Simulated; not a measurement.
# Hg3Se2Cl2: a short molecular-dynamics run

Aim: set Hg3Se2Cl2 (a database structure, 14 atoms, not relaxed) in motion for 40 steps of 3 fs under a Langevin thermostat at 100 K, and see how temperature, energy and positions respond.

Program: an electronic-structure code. Level of theory: DFT PBE, plane waves, PAW, scalar-relativistic, no spin polarisation. These are calculated values, not measurements.

**1. The structure to begin with**

The cell holds 14 atoms (Cl4Hg6Se4): a = 7.925 Å, b = 7.925 Å, c = 7.925 Å, α = 109.47°, β = 109.47°, γ = 109.47°.

Coordinates:

```cif
data_structure
_symmetry_space_group_name_H-M 'P 1'
_symmetry_Int_Tables_number 1
_cell_length_a 7.9250
_cell_length_b 7.9250
_cell_length_c 7.9250
_cell_angle_alpha 109.471
_cell_angle_beta 109.471
_cell_angle_gamma 109.471
_cell_volume 383.16
loop_
_atom_site_label
_atom_site_type_symbol
_atom_site_fract_x
_atom_site_fract_y
_atom_site_fract_z
_atom_site_occupancy
Se1 Se 0.54800 0.54800 0.54800 1
Se2 Se 0.50000 0.00000 0.95200 1
Se3 Se 0.95200 0.50000 0.00000 1
Se4 Se 0.00000 0.95200 0.50000 1
Cl1 Cl 0.02800 0.02800 0.02800 1
Cl2 Cl 0.50000 0.00000 0.47200 1
Cl3 Cl 0.47200 0.50000 0.00000 1
Cl4 Cl 0.00000 0.47200 0.50000 1
Hg1 Hg 0.25000 0.55500 0.30500 1
Hg2 Hg 0.75000 0.94500 0.19500 1
Hg3 Hg 0.30500 0.25000 0.55500 1
Hg4 Hg 0.19500 0.75000 0.94500 1
Hg5 Hg 0.55500 0.30500 0.25000 1
Hg6 Hg 0.94500 0.19500 0.75000 1
```

**2. Dynamics**

Contents of input.yaml:

```yaml
crystal:
  lattice:
    - [-4.575499, 4.575499, 4.575499]
    - [4.575499, -4.575499, 4.575499]
    - [4.575499, 4.575499, -4.575499]
  atoms:
    - { symbol: Se, position: [0.548, 0.548, 0.548] }
    - { symbol: Se, position: [0.5, 0.0, 0.952] }
    - { symbol: Se, position: [0.952, 0.5, 0.0] }
    - { symbol: Se, position: [0.0, 0.952, 0.5] }
    - { symbol: Cl, position: [0.028, 0.028, 0.028] }
    - { symbol: Cl, position: [0.5, 0.0, 0.472] }
    - { symbol: Cl, position: [0.472, 0.5, 0.0] }
    - { symbol: Cl, position: [0.0, 0.472, 0.5] }
    - { symbol: Hg, position: [0.25, 0.555, 0.305] }
    - { symbol: Hg, position: [0.75, 0.945, 0.195] }
    - { symbol: Hg, position: [0.305, 0.25, 0.555] }
    - { symbol: Hg, position: [0.195, 0.75, 0.945] }
    - { symbol: Hg, position: [0.555, 0.305, 0.25] }
    - { symbol: Hg, position: [0.945, 0.195, 0.75] }
kpoints:
  mp_grid: { grid: [3, 3, 3] }
magnetization:
  spin_polarized: false
scf:
  occupations: { method: fermi_dirac, width: 0.1 }
hamiltonian:
  pseudopotentials: { kind: paw }
  xc: pbe
basis:
  ecutwfc: 420
md:
  timestep: 3.0
  n_steps: 40
  ensemble: nvt_langevin
  temperature: 100.0
  initial_velocities: maxwell_boltzmann
  seed: 941950
```

The run is started by

```bash
$ dft run input.yaml --threads 2 --pin off --max-ram 2560MiB --backend cpu --events-out ev --progress --plain --runs-dir out
```

**Question.** What will these runs give? Wanted: temperature, first and last step; temperature, second half; potential energy, second half; mean square displacement, second half.

As calculated:

| quantity | value |
| --- | --- |
| length | 40 steps of 3 fs |
| temperature, first and last step | 93 and 69 K |
| temperature, second half | mean 66 K, from 45 to 82 K |
| potential energy, second half | +7 meV/atom from the start |
| mean square displacement, second half | Cl 0.020, Hg 0.005, Se 0.005 Å² |

**Reading.** Against a set 100 K the second half averages 66 K with a spread of 8 K (in equilibrium 14 atoms would scatter by about 22 K, over a far longer run); 7 meV/atom has gone into potential energy, and a thermostat that acts over some 100 fs has not made it up in 120 fs. No atom gets farther than 0.20 Å from its start, with the drift of the whole removed, against a typical distance of 2.5 Å between sites at the start. Averages from a run of 120 fs with 14 atoms are rough.

Time and hardware: the run behind this (14 atoms in its input) took 22 min of wall time on 2 threads of Arm Neoverse V1, with a peak memory of 1.4 GiB. The host was shared, and the program was a development build.
